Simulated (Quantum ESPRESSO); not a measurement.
Crystal: TlBr.

```xyz
2
Lattice="3.9800 0.0000 0.0000 0.0000 3.9800 0.0000 0.0000 0.0000 3.9800" Properties=species:S:1:pos:R:3 pbc="T T T"
Tl    0.0000    0.0000    0.0000
Br    1.9900    1.9900    1.9900
```

- Program: Quantum ESPRESSO 7.5
- Task: relaxation of cell and atoms
- Functional: PBEsol
- Dispersion: rVV10
- Potentials or basis: PseudoDojo 0.4.1 SR PBE standard
- Cutoff: 844 eV
- Density cutoff: 3374 eV
- k mesh: 7 × 7 × 7
- Occupations: fermi-dirac, width 0.05 eV
- Spin: no spin polarisation

At the start: pressure -3.4 GPa; volume 31.52 Å³/atom.

Problem. Where does the relaxation end?

Solution. Over 5 steps the energy falls by 45.7 meV/atom and the volume is 27.73 Å³/atom (-12.0 %); space group Pm-3m (No. 221, to 0.05 Å).

The path:
| step | energy change (eV) | largest force (eV/Å) | pressure (GPa) | volume (Å³) |
| --- | --- | --- | --- | --- |
| 1 | 0.0000 | 0.0000 | -3.39 | 63.04 |
| 2 | -0.0182 | 0.0000 | -3.12 | 62.15 |
| 3 | -0.0861 | 0.0000 | 1.13 | 53.87 |
| 4 | -0.0913 | 0.0000 | -0.20 | 55.74 |
| 5 | -0.0915 | 0.0000 | -0.01 | 55.45 |

Final structure:
```
CELL_PARAMETERS angstrom
3.81334 0.00000 0.00000
0.00000 3.81334 0.00000
0.00000 0.00000 3.81334
ATOMIC_POSITIONS crystal
Tl 0.00000 0.00000 0.00000
Br 0.50000 0.50000 0.50000
```

Caveat: the potentials were made for another functional, which shifts forces and pressure; rVV10's parameter b was fitted to another functional.

The Quantum ESPRESSO run behind this (2 atoms in its input) took 53 s of wall time on one thread of AMD EPYC 7B13 (Zen 3). The host was shared with other jobs.
